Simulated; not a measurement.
# PaCl4 under changes of volume

One of the cells (26.774 Å³/atom); the others are scaled copies at fixed shape and fractional positions:

```
Pa Cl
1.0
    -4.21624    4.21624    3.76527
     4.21624   -4.21624    3.76527
     4.21624    4.21624   -3.76527
Pa Cl
2 8
Direct
  0.75000 0.25000 0.50000
  0.00000 0.00000 0.00000
  0.08000 0.38700 0.30700
  0.13700 0.33000 0.80700
  0.08000 0.77300 0.69300
  0.52300 0.33000 0.19300
  0.67000 0.47700 0.80700
  0.61300 0.92000 0.69300
  0.67000 0.86300 0.19300
  0.22700 0.92000 0.30700
```

| Property | Result |
| --- | --- |
| Program | unnamed code |
| Functional | r2SCAN |
| Dispersion | D3(BJ)-ATM |
| Potentials or basis | built-in PAW earlier set |
| Cutoff | 900 eV |
| Density cutoff | 7200 eV |
| k mesh | 5 × 5 × 5 |
| Occupations | gaussian, width 0.025 eV |
| Spin | no spin polarisation |

```tsv
volume (Å³/atom)	energy over the lowest point (meV/atom)	pressure (GPa)	largest force (eV/Å)
25.199	9.69	3.0	0.481
25.724	2.48	1.5	0.330
26.249	0.00	0.1	0.221
26.774	?	?	?
27.299	7.44	-2.3	0.271
27.824	16.55	-3.3	0.374
```

**Question.** What does the run at 26.774 Å³/atom give?

**Answer.** Energy over the lowest point 1.79 meV/atom; pressure -1.2 GPa; largest force 0.200 eV/Å.

Worked out: A Birch-Murnaghan fit of order 3 (a polynomial in V^(-2/3)) to the other rows has its minimum at 26.28 Å³/atom with B0 = V·E''(V) = 65 GPa and B' = 4.2 at fixed shape and positions, which overstates the stiffness. It gives 1.80 meV/atom at 26.774 Å³/atom, against the run's 1.79, and -dE/dV = -1.2 GPa, against -1.2.

Energies are extrapolated to zero smearing.

Caveats: the magnetic or orbital state may not be the lowest; pairwise dispersion overbinds metals, which lowers pressure and volume; the PAW data sets come from PBE, with cores solved anew for the run's functional, which leaves a small shift of forces and pressure.

Run times: 6 timed runs behind this (inputs of 10 atoms) needed 93 s to 1.8 min of wall time each (median 1.7 min), on 4 threads of Arm Neoverse V1. Launch command: `dft run input.yaml --threads 4 --pin off --max-ram 10240MiB --backend cpu --events-out ev --progress --plain --runs-dir out`. The hosts were shared, so the times are rough. The program was a development build.
